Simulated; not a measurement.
# YAs (Fm-3m): equation of state

How stiff is YAs in PBE, and what volume does it want? The cell is scaled to several volumes.

All numbers are computed with an electronic-structure code; they aren't measurements. Logs are shortened: lines on timing, memory, paths and dates and some standing lists are left out, and cuts for length are marked.

**1. The crystal as given**

Symmetry: Fm-3m, No. 225, cubic system. The conventional cell has a = 5.810 Å, b = 5.810 Å, c = 5.810 Å, α = 90.00°, β = 90.00°, γ = 90.00°. Y (site symmetry m-3m) is surrounded by 6 As at 2.90 Å. Around As (site symmetry m-3m) lie 6 Y at 2.90 Å.

**2. Single point, PBE, 23.04 Å³/atom (volume scaled by 0.94)**

Contents of input.yaml:

```yaml
crystal:
  lattice:
    - [0.0, 2.8456976458, 2.8456976458]
    - [2.8456976458, 0.0, 2.8456976458]
    - [2.8456976458, 2.8456976458, 0.0]
  atoms:
    - { symbol: "Y", position: [0.5, 0.5, 0.5] }
    - { symbol: As, position: [0.0, 0.0, 0.0] }
hamiltonian:
  xc: pbe
  pseudopotentials: { kind: paw }
kpoints:
  mp_grid: { grid: [8, 8, 8] }
scf:
  occupations: { method: fermi_dirac, width: 0.05 }
output:
  forces: true
  stress: true
  eigenvalues: true
  write_density: true
  write_potential: true
  elf: true
  volumetric_format: npy
```

Potentials or basis: built-in PAW.

Launch:

```sh
$ dft run input.yaml --threads 2 --pin off --max-ram 5120MiB --backend cpu --events-out ev --progress --plain --runs-dir out
```

Log:

```text
Warning: RAYON_NUM_THREADS=2 ignored (pool sized by the plan → 2); use --threads N
Engine: dft, aarch64-unknown-linux-gnu
Pseudopotentials: kind: paw
Pseudopotential: Y, paw, valence charge 11, recommended cutoff 420 eV (normal), Y.paw
Pseudopotential: As, paw, valence charge 15, recommended cutoff 420 eV (normal), As.paw
Functional definition: PBE
  parameter kappa = 0.804
  parameter beta = 0.06672455060314922
  exchange = pbe_x(kappa = kappa, mu = beta*pi^2/3)
  correlation = pbe_c(beta = beta)
Crystal: 2 atoms, lattice volume = 46.089 Å³
Basis set: ecut = 420 eV, 893 PW (Γ), exchange–correlation on 54×54×54 points (8 copies of the dense FFT grid, shifted against one another)
Bands: 17, of which v1, the nominal top of the filled ones, is band 13 counted from 1 (12 counted from 0)
Symmetry: 48 space group operations
Space group: Fm-3m (ITA 225), of the structure as read, at distance tolerance 3.6e-5 Å
k-points: 29 of 512
Non-local potential: Y, projectors of the file, l = 0: 3, l = 1: 2, l = 2: 2, l = 3: 1
Non-local potential: As, projectors of the file, l = 0: 2, l = 1: 2, l = 2: 3, l = 3: 1
PAW form: soft (Blöchl's): semilocal exchange-correlation on the pseudo side does not see the compensation charge
PAW one-centre angular grid: Y, 590 points (default); XC on 64 Gauss nodes
PAW one-centre angular grid: As, 590 points (default); XC on 64 Gauss nodes
Initial density: superposition of atomic densities (neutral atoms: chi_scale 0, normalization atom), corrected by the library's trained network
Initial wavefunctions: pseudopotential atomic-orbital guess
Functional: x = pbe(κ = 0.804, μ = 0.2195149727645171), c = pbe(β = 0.06672455060314922)
SCF iter   1: F=—  HF=-8707.887311 eV  |F-HF|=—  |Δ(HF+E_count)|=         —  Δρ=5.52e-4  dr2=1.01e-4  ethr=1.77e-3  ⟨swp⟩=5.9  Hψ=2315  notcnv=0
preconditioner: auto → none  [insulator: Δε(μ)=0.336 eV  Ē_g=7.675 eV  σ=0.050 eV  W_gap=0.53  n_scr=14 (ndim 8)  ℏωp=15.5 eV  f_vac=0.000  D(μ)=0.26/eV (n_scr^D=0)  ε∞_Penn≈5.1]
SCF iter   2: F=—  HF=-8707.886818 eV  |F-HF|=—  |Δ(HF+E_count)|=   4.93e-4  Δρ=3.06e-4  dr2=2.95e-5  ethr=3.87e-7  ⟨swp⟩=2.8  Hψ=1151  notcnv=0
SCF iter   3: F=—  HF=-8707.886821 eV  |F-HF|=—  |Δ(HF+E_count)|=   3.25e-6  Δρ=1.74e-4  dr2=4.07e-6  ethr=1.14e-7  ⟨swp⟩=3.0  Hψ=878  notcnv=0
SCF iter   4: F=—  HF=-8707.886833 eV  |F-HF|=—  |Δ(HF+E_count)|=   1.19e-5  Δρ=3.22e-5  dr2=3.29e-7  ethr=1.57e-8  ⟨swp⟩=2.0  Hψ=869  notcnv=0
iter 5 did not close the SCF: its close was put off for the readings that it lacked (scf_convergence_deferred on its scf_iter line)
SCF iter   5: F=-8707.886833 eV  HF=-8707.886833 eV  |F-HF|=5.32e-8  |Δ(HF+E_count)|=   1.70e-7  Δρ=1.17e-5  dr2=5.76e-8  ethr=1.27e-9  ⟨swp⟩=2.0  Hψ=695  notcnv=0
SCF iter   6: F=-8707.886833 eV  HF=-8707.886833 eV  |F-HF|=2.98e-10  |Δ(HF+E_count)|=   2.26e-8  Δρ=1.12e-6  dr2=1.93e-10  ethr=2.21e-10  ⟨swp⟩=5.1  Hψ=2719  notcnv=0
SCF 1 converged in 6 iterations: F = -8707.886833 eV  dr2 = 1.93e-10
SCF converged after 6 iterations
Free energy (F): -8707.886833 eV
Harris-Foulkes:  -8707.886833 eV  (|F-HF|=2.98e-10)
Internal energy: -8707.884836 eV  (E = F + TS)
E sigma→0 (E₀):  -8707.885834 eV
Entropy (-TS):   -0.001998 eV (-0.999 meV/atom)
Fermi energy:    11.292221 eV
--- Per-component energies (eV) ---
  E_band       = -298.739857
  E_kinetic    = 412.502593
  E_local      = -2256.359538  (includes V_loc(G=0)·N_el)
  E_nonlocal   = -621.181719
  E_hartree    = 1134.719842
  E_xc         = -255.315968
  E_vxc        = -282.070230  (∫ρ·V_xc dr)
  E_paw        = -4660.521768  (= ΣΔE_a)
  E_vpaw       = 178.929077  (= ΣTr[D̂ρ^β])
  E_aug_tail   = 0.000011  (compensation charges beyond the density's cutoff)
  E_ewald      = -2461.728288
  E_smearing   = -0.001998  (= −TS)
  E_closure    = 0.000000  (closes the sum)
  Σ components = -8707.886833   (vs F -8707.886833, Δ=0.00e0)
--- Forces (eV/Å), atoms counted from 1 ---
  atom   1  Y      0.00000000    -0.00000000     0.00000000
  atom   2  As    -0.00000000    -0.00000000    -0.00000000
  max |Σ_I F_I| component: 2.97e-29 eV/Å
--- Stress (GPa, compression-positive) ---
        6.107575      -0.000000      -0.000000
       -0.000000       6.107575      -0.000000
       -0.000000      -0.000000       6.107575
  P = ⅓ Tr σ = 6.1076 GPa (61.076 kbar)
--- Band table (eV; the first three rows and the last of 29) ---
  k-point 0: bands = ["-30.7591", "-23.0301", "-23.0301", "-23.0133", "-23.0133", "-23.0133", "-10.7207", "-10.7207", "-10.7207", "0.2256", "11.9576", "11.9576", "11.9576", "12.7959", "12.7959", "12.7959", "13.6323"]
  k-point 1: bands = ["-30.7565", "-23.0302", "-23.0302", "-23.0133", "-23.0132", "-23.0132", "-10.7623", "-10.7229", "-10.7229", "0.4169", "10.5875", "11.0995", "11.0995", "13.1163", "13.1163", "13.2399", "14.7213"]
  k-point 2: bands = ["-30.7503", "-23.0306", "-23.0306", "-23.0132", "-23.0129", "-23.0129", "-10.8602", "-10.7283", "-10.7283", "0.9243", "8.8155", "10.1157", "10.1157", "13.5881", "13.7970", "13.7970", "16.5903"]
  k-point 28: bands = ["-30.7368", "-23.0304", "-23.0277", "-23.0127", "-23.0127", "-23.0115", "-10.8694", "-10.8694", "-10.8130", "1.5254", "8.9438", "8.9438", "8.9976", "14.2839", "14.2839", "15.4779", "16.1604"]
```

It took 0.83 s on 2 threads of Arm Neoverse V2, shared host; peak memory 0.32 GiB.

What came out:

```
Free energy            : -8707.8868 eV
Pressure               : 6.1 GPa
Band gap on the k mesh : none (metal or under the smearing width)
```

**3. Single point, PBE, 23.53 Å³/atom (volume scaled by 0.96)**

Contents of input.yaml:

```yaml
crystal:
  lattice:
    - [0.0, 2.8657384304, 2.8657384304]
    - [2.8657384304, 0.0, 2.8657384304]
    - [2.8657384304, 2.8657384304, 0.0]
  atoms:
    - { symbol: "Y", position: [0.5, 0.5, 0.5] }
    - { symbol: As, position: [0.0, 0.0, 0.0] }
hamiltonian:
  xc: pbe
  pseudopotentials: { kind: paw }
kpoints:
  mp_grid: { grid: [8, 8, 8] }
scf:
  occupations: { method: fermi_dirac, width: 0.05 }
output:
  forces: true
  stress: true
  eigenvalues: true
```

Potentials or basis: built-in PAW.

Launch:

```sh
$ dft run input.yaml --threads 2 --pin off --max-ram 5120MiB --backend cpu --events-out ev --progress --plain --runs-dir out
```

Wall time 0.67 s (2 threads of Arm Neoverse V2, shared host); peak memory 0.31 GiB.

It converged, with:

| Quantity | Value |
| --- | --- |
| Free energy | -8707.9179 eV |
| Pressure | 4.1 GPa |
| Band gap on the k mesh | none (metal or under the smearing width) |

**4. Single point, PBE, 24.03 Å³/atom (volume scaled by 0.98)**

Edit input.yaml of step 3 so:

```diff
@@ -2,5 +2,5 @@
   lattice:
-    - [0.0, 2.8657384304, 2.8657384304]
-    - [2.8657384304, 0.0, 2.8657384304]
-    - [2.8657384304, 2.8657384304, 0.0]
+    - [0.0, 2.8855027682, 2.8855027682]
+    - [2.8855027682, 0.0, 2.8855027682]
+    - [2.8855027682, 2.8855027682, 0.0]
   atoms:
@@ -19 +19,5 @@
   eigenvalues: true
+  write_density: true
+  write_potential: true
+  elf: true
+  volumetric_format: npy
```

Launch:

```sh
$ dft run input.yaml --threads 2 --pin off --max-ram 5120MiB --backend cpu --events-out ev --progress --plain --runs-dir out
```

It took 0.85 s on 2 threads of Arm Neoverse V2, shared host; peak memory 0.32 GiB.

Results (log left out):

| Item | Value |
| --- | --- |
| Free energy | -8707.9371 eV |
| Pressure | 2.2 GPa |
| Band gap on the k mesh | none (metal or under the smearing width) |

**5. Single point, PBE, 24.52 Å³/atom**

Edit input.yaml of step 4 so:

```diff
@@ -2,5 +2,5 @@
   lattice:
-    - [0.0, 2.8855027682, 2.8855027682]
-    - [2.8855027682, 0.0, 2.8855027682]
-    - [2.8855027682, 2.8855027682, 0.0]
+    - [0.0, 2.905, 2.905]
+    - [2.905, 0.0, 2.905]
+    - [2.905, 2.905, 0.0]
   atoms:
```

Launch:

```sh
$ dft run input.yaml --threads 2 --pin off --max-ram 5120MiB --backend cpu --events-out ev --progress --plain --runs-dir out
```

Wall time 0.85 s (2 threads of Arm Neoverse V2, shared host); peak memory 0.32 GiB.

It converged, with:

```
Free energy            : -8707.9457 eV
Pressure               : 0.6 GPa
Band gap on the k mesh : none (metal or under the smearing width)
```

**6. Single point, PBE, 25.01 Å³/atom (volume scaled by 1.02)**

Edit input.yaml of step 5 so:

```diff
@@ -2,5 +2,5 @@
   lattice:
-    - [0.0, 2.905, 2.905]
-    - [2.905, 0.0, 2.905]
-    - [2.905, 2.905, 0.0]
+    - [0.0, 2.9242389713, 2.9242389713]
+    - [2.9242389713, 0.0, 2.9242389713]
+    - [2.9242389713, 2.9242389713, 0.0]
   atoms:
```

Potentials or basis: built-in PAW.

Launch:

```sh
$ dft run input.yaml --threads 2 --pin off --max-ram 5120MiB --backend cpu --events-out ev --progress --plain --runs-dir out
```

Run time: 0.87 s. Hardware: 2 threads of Arm Neoverse V2, shared host; peak memory 0.32 GiB.

The run converged. Its results:

```
Free energy            : -8707.9446 eV
Pressure               : -0.9 GPa
Band gap on the k mesh : none (metal or under the smearing width)
```

**7. Single point, PBE, 25.50 Å³/atom (volume scaled by 1.04)**

Edit input.yaml of step 6 so:

```diff
@@ -2,5 +2,5 @@
   lattice:
-    - [0.0, 2.9242389713, 2.9242389713]
-    - [2.9242389713, 0.0, 2.9242389713]
-    - [2.9242389713, 2.9242389713, 0.0]
+    - [0.0, 2.9432280681, 2.9432280681]
+    - [2.9432280681, 0.0, 2.9432280681]
+    - [2.9432280681, 2.9432280681, 0.0]
   atoms:
```

Launch:

```sh
$ dft run input.yaml --threads 2 --pin off --max-ram 5120MiB --backend cpu --events-out ev --progress --plain --runs-dir out
```

Wall time 0.87 s (2 threads of Arm Neoverse V2, shared host); peak memory 0.32 GiB.

Results (log left out):

```yaml
Free_energy: -8707.9348 eV
Pressure: -2.3 GPa
Band_gap_on_the_k_mesh: none (metal or under the smearing width)
```

**8. Single point, PBE, 25.99 Å³/atom (volume scaled by 1.06)**

Edit input.yaml of step 7 so:

```diff
@@ -2,5 +2,5 @@
   lattice:
-    - [0.0, 2.9432280681, 2.9432280681]
-    - [2.9432280681, 0.0, 2.9432280681]
-    - [2.9432280681, 2.9432280681, 0.0]
+    - [0.0, 2.9619752491, 2.9619752491]
+    - [2.9619752491, 0.0, 2.9619752491]
+    - [2.9619752491, 2.9619752491, 0.0]
   atoms:
```

Launch:

```sh
$ dft run input.yaml --threads 2 --pin off --max-ram 5120MiB --backend cpu --events-out ev --progress --plain --runs-dir out
```

Wall time 0.88 s (2 threads of Arm Neoverse V2, shared host); peak memory 0.33 GiB.

Results (log left out):

| Quantity | Value |
| --- | --- |
| Free energy | -8707.9171 eV |
| Pressure | -3.5 GPa |
| Band gap on the k mesh | none (metal or under the smearing width) |

**9. Equation of state, PBE**

Potentials or basis: built-in PAW.

No new run: the results of the series are fitted here.

Results:

```yaml
Equilibrium_volume: 24.70 Å³/atom
Bulk_modulus: 76 GPa
Pressure_derivative_of_the_bulk_modulus: 4.1
```

Energy against volume, from the lowest point:
```csv
volume (Å³/atom),energy (meV/atom)
23.044,29.42
23.535,13.89
24.025,4.27
24.515,0.00
25.006,0.54
25.496,5.44
25.986,14.26
```
